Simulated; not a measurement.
LaSi2Ir2:

```
CELL_PARAMETERS angstrom
-2.04700 2.04700 5.12400
2.04700 -2.04700 5.12400
2.04700 2.04700 -5.12400
ATOMIC_POSITIONS crystal
Ir 0.25000 0.75000 0.50000
Ir 0.75000 0.25000 0.50000
La 0.00000 0.00000 0.00000
Si 0.62700 0.62700 0.00000
Si 0.37300 0.37300 0.00000
```

- Program: an electronic-structure code
- Task: relaxation of cell and atoms
- Functional: r2SCAN
- Potentials or basis: built-in PAW
- Cutoff: 500 eV (not typed: the program's choice for these potentials)
- k mesh: 9 × 9 × 9
- Occupations: fermi-dirac, width 0.05 eV
- Spin: no spin polarisation

At the start: volume 17.18 Å³/atom.

Q: Where does the relaxation end?

A: It ends after 6 steps and the volume is 17.66 Å³/atom (+2.8 %); space group I4/mmm (No. 139, to 0.05 Å).

The path:
```
step  energy change (eV)  largest force (eV/Å)  volume (Å³)
   1              0.0000                0.1426        85.88
   2             -0.0029                0.1056        89.86
   3             -0.0326                0.0793        88.32
   4             -0.0331                0.0523        88.25
   5             -0.0333                0.0045        88.29
   6             -0.0342                0.0045        88.29
```

Final structure:
```xyz
5
Lattice="-2.0626 2.0626 5.1879 2.0626 -2.0626 5.1879 2.0626 2.0626 -5.1879" Properties=species:S:1:pos:R:3 pbc="T T T"
Ir    2.0626    0.0000    2.5940
Ir    0.0000    2.0626    2.5940
La    0.0000    0.0000    0.0000
Si    0.0000    0.0000    6.5327
Si    0.0000    0.0000    3.8431
```

Caveat: the magnetic or orbital state may not be the lowest; the plane-wave basis is chosen anew once the cell has moved, so the energies of steps on either side of that aren't comparable; the PAW data sets come from PBE, with cores solved anew for the run's functional, which leaves a small shift of forces and pressure.

The r2SCAN cell relaxation behind this (5 atoms in its input) took 2.8 min of wall time on 2 threads of Arm Neoverse N1, with a peak memory of 0.98 GiB. Command: `dft run input.yaml --threads 2 --pin off --max-ram 5632MiB --backend cpu --events-out ev --progress --plain --runs-dir out`. The host was shared, and the program was a development build.
